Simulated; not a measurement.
## Ti₂Co

Level of theory: DFT, PBE with spin–orbit coupling, two-component spinors; plane waves to 420 eV with PAW datasets, 8×8×8 k-mesh, Gaussian smearing of 0.05 eV. The datasets are the program's generated set soft_2.

```yaml
crystal:
  lattice:
    - [0.00000, 3.55774, 3.55774]
    - [3.55774, 0.00000, 3.55774]
    - [3.55774, 3.55774, 0.00000]
  atoms:
    - { symbol: Ti, position: [0.12500, 0.12500, 0.12500] }
    - { symbol: Ti, position: [0.62500, 0.12500, 0.12500] }
    - { symbol: Ti, position: [0.12500, 0.12500, 0.62500] }
    - { symbol: Ti, position: [0.12500, 0.62500, 0.12500] }
    - { symbol: Co, position: [0.50000, 0.50000, 0.50000] }
    - { symbol: Co, position: [0.75000, 0.75000, 0.75000] }
```

The chain of runs began from a cell as deposited in COD, expanded in volume. The relaxed cell keeps the space group but stands far from the database's in volume, proportions or bond lengths, so the results may not describe the measured structure. The database's entry of this formula in the relaxed cell's space group, Fd-3m, has axes of 6.730 × 6.730 × 6.730 Å and 12.70 Å³/atom (1952), the relaxed one 7.115 × 7.115 × 7.115 Å and 15.01.

Magnetic state: ferromagnetic, site spin moments Co 1.23 μB, along [001] (Cartesian), which lowers the symmetry.

Task: Which orbitals carry the states at the Fermi level, and how many states are there?

Result: Within 0.1 eV of it: Ti 3d 55 %, Co 3d 43 % (shares among the projected shells). The density of states at the Fermi level is about 10 states/eV per cell, averaged over 0.3 eV.

Density of states (tetrahedra, averaged over 0.4 eV; states/eV per cell of 6 atoms; energy in eV from the Fermi level; projections on Löwdin-orthogonalised atomic orbitals, summed over sites):

```csv
E,total,Ti 3d,Co 3d,Ti 4s,Co 4s,Ti 3s
-6.45,0.0,0.0,0.0,0.0,0.0,0.0
-6.05,0.2,0.0,0.0,0.1,0.1,0.0
-5.65,0.4,0.0,0.0,0.2,0.1,0.0
-5.25,0.6,0.0,0.0,0.3,0.2,0.1
-4.85,0.7,0.0,0.0,0.4,0.2,0.1
-4.45,1.0,0.1,0.0,0.5,0.4,0.1
-4.05,1.2,0.1,0.1,0.4,0.5,0.0
-3.65,1.5,0.4,0.1,0.5,0.5,0.0
-3.25,4.1,1.8,0.6,0.7,0.9,0.1
-2.85,5.0,2.0,1.5,0.8,0.5,0.1
-2.45,5.6,1.6,3.1,0.7,0.1,0.0
-2.05,13.4,3.4,9.0,0.7,0.1,0.0
-1.65,11.4,3.9,6.5,0.5,0.2,0.0
-1.25,9.2,3.1,5.4,0.4,0.1,0.0
-0.85,13.2,4.3,7.3,0.7,0.1,0.0
-0.45,11.5,6.5,3.7,0.5,0.1,0.0
-0.05,10.0,5.8,3.7,0.2,0.0,0.0
0.35,7.1,4.5,2.2,0.2,0.0,0.0
0.75,5.7,3.9,1.4,0.2,0.0,0.0
1.15,6.4,4.4,1.4,0.2,0.0,0.0
1.55,5.6,4.0,0.9,0.3,0.0,0.0
1.95,5.7,4.0,0.7,0.5,0.1,0.0
2.35,7.1,5.5,0.8,0.5,0.1,0.0
2.75,6.5,5.4,0.5,0.3,0.1,0.0
3.15,7.4,6.5,0.3,0.3,0.1,0.0
3.55,10.6,9.7,0.3,0.4,0.0,0.0
3.95,4.3,3.7,0.1,0.2,0.1,0.0
4.35,6.4,4.7,0.1,0.3,0.6,0.0
4.75,6.5,3.2,0.2,0.5,1.1,0.0
5.15,1.4,0.6,0.0,0.1,0.1,0.0
5.55,0.5,0.4,0.0,0.0,0.0,0.0
5.95,4.6,2.6,0.0,0.4,0.1,0.1
```

Site moments are of spin, integrated over Gaussian weights of 0.5 Å, which gives about a tenth less on f atoms than spheres do. Only parallel moments were tried, so the real magnetic order may be another.

Run time: the run behind this (6 atoms in its input, 3 SCF iterations) took 6.3 min of wall time on 4 threads of Arm Neoverse V2, with a peak memory of 2.9 GiB. Command: `dft run input.yaml --threads 4 --pin off --max-ram 7168MiB --backend cpu --events-out ev --progress --plain --runs-dir out`. The host was shared, so the time is rough. The program was a development build.
